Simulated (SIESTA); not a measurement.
Write an ASE script for SIESTA 5.4.2 that does the following.

```yaml
Task: relaxation of cell and atoms
Functional: PBEGcGxLO
Potentials_or_basis: PseudoDojo 0.4 standard (PBE files)
Basis: DZP (energy shift 0.002 Ry)
Grid_cutoff: 800 Ry
Energy_shift: 0.002 Ry
k_mesh: 6 × 6 × 6
Occupations: fermi-dirac, width 0.05 eV
Spin: no spin polarisation
force_tolerance: 0.04 eV/Å
```

MgO2:

```xyz
12
Lattice="4.8286 0.0000 0.0000 0.0000 4.8286 0.0000 0.0000 0.0000 4.8286" Properties=species:S:1:pos:R:3 pbc="T T T"
Mg    0.0000    0.0000    0.0000
Mg    2.4143    0.0000    2.4143
Mg    2.4143    2.4143    0.0000
Mg    0.0000    2.4143    2.4143
O     2.8461    4.3968    0.4318
O     4.3968    0.4318    2.8461
O     0.4318    2.8461    4.3968
O     1.9825    1.9825    1.9825
O     2.8461    2.8461    2.8461
O     4.3968    1.9825    0.4318
O     0.4318    4.3968    1.9825
O     1.9825    0.4318    4.3968
```

The cell is a database's computed one.

One way to write it, as run:

run.py

```python
from ase import Atoms
from ase.calculators.siesta import Siesta
from ase.units import Ry, GPa
from ase.optimize import BFGS
from ase.filters import FrechetCellFilter

atoms = Atoms(
    ['Mg', 'Mg', 'Mg', 'Mg', 'O', 'O', 'O', 'O', 'O', 'O', 'O', 'O'],
    cell=[
        [4.82861247, 0.0, 0.0],
        [0.0, 4.82861247, 0.0],
        [0.0, 0.0, 4.82861247],
    ],
    scaled_positions=[
        [0.0, 0.0, 0.0],
        [0.5, 0.0, 0.5],
        [0.5, 0.5, 0.0],
        [0.0, 0.5, 0.5],
        [0.58942444, 0.91057556, 0.08942444],
        [0.91057556, 0.08942444, 0.58942444],
        [0.08942444, 0.58942444, 0.91057556],
        [0.41057556, 0.41057556, 0.41057556],
        [0.58942444, 0.58942444, 0.58942444],
        [0.91057556, 0.41057556, 0.08942444],
        [0.08942444, 0.91057556, 0.41057556],
        [0.41057556, 0.08942444, 0.91057556],
    ],
    pbc=True,
)

fdf = {
    'SCFMustConverge': False,
    'OccupationFunction': 'FD',
    'ElectronicTemperature': '0.05 eV',
    'MaxSCFIterations': '120',
    'SCF.Mixer.Method': 'Pulay',
    'SCF.Mixer.Weight': '0.25',
    'SCF.Mixer.History': '8',
    'SCF.DM.Tolerance': '5.0e-05',
    'SCF.H.Tolerance': '1.0e-03 eV',
    'WriteForces': 'true',
    'Charge.Mulliken': 'end',
}
calc = Siesta(
    label="MgO2",
    command="siesta < PREFIX.fdf > PREFIX.out",
    pseudo_path="pseudos",
    pseudo_qualifier="",
    xc=('GGA', 'PBEGcGxLO'),
    basis_set="DZP",
    mesh_cutoff=800 * Ry,
    energy_shift=0.002 * Ry,
    kpts=[6, 6, 6],
    spin="non-polarized",
    fdf_arguments=fdf,
)
atoms.calc = calc

opt = BFGS(FrechetCellFilter(atoms), trajectory="relax.traj")
converged = opt.run(fmax=0.04, steps=40)
print("converged:", converged)
print("cell (A):", atoms.cell.cellpar().round(5))
print("scaled positions:")
print(atoms.get_scaled_positions().round(6))
print(f"energy = {atoms.get_potential_energy():.6f} eV")
free = atoms.get_potential_energy(force_consistent=True)
print(f"free energy = {free:.6f} eV")
print("forces (eV/A):")
print(atoms.get_forces(apply_constraint=False).round(6))
print("stress (GPa, Voigt order, tension positive):", (atoms.get_stress() / GPa).round(4))
```

Potentials or basis: PseudoDojo 0.4 standard (PBE files), DZP (energy shift 0.002 Ry).

The run is started by

```console
$ python run.py
```

Results of the run:

The relaxed volume is 9.64 Å³/atom, the relaxed cell is a = 4.873 Å, b = 4.873 Å, c = 4.873 Å, α = 90.00°, β = 90.00°, γ = 90.00° and the space group after relaxing (to 0.05 Å) is Pa-3 (No. 205). The energy gained by relaxing is 3.1 meV/atom, the ionic steps are 8 and the pressure after relaxing is 0.0 GPa. The largest force after relaxing is 0.005 eV/Å and the band gap on the k mesh is 3.67 eV, indirect (least direct gap 3.78 eV).

Caveat: semicore shells carry a single zeta, which can move pressures by several GPa and volumes by a few percent; the potentials were made for another functional, which shifts forces and pressure; the basis of atomic orbitals isn't converged, which shifts pressures, moduli and gaps.

It took 17 min on 1 thread of Arm Neoverse V1, on a shared host, peak memory 0.68 GiB.
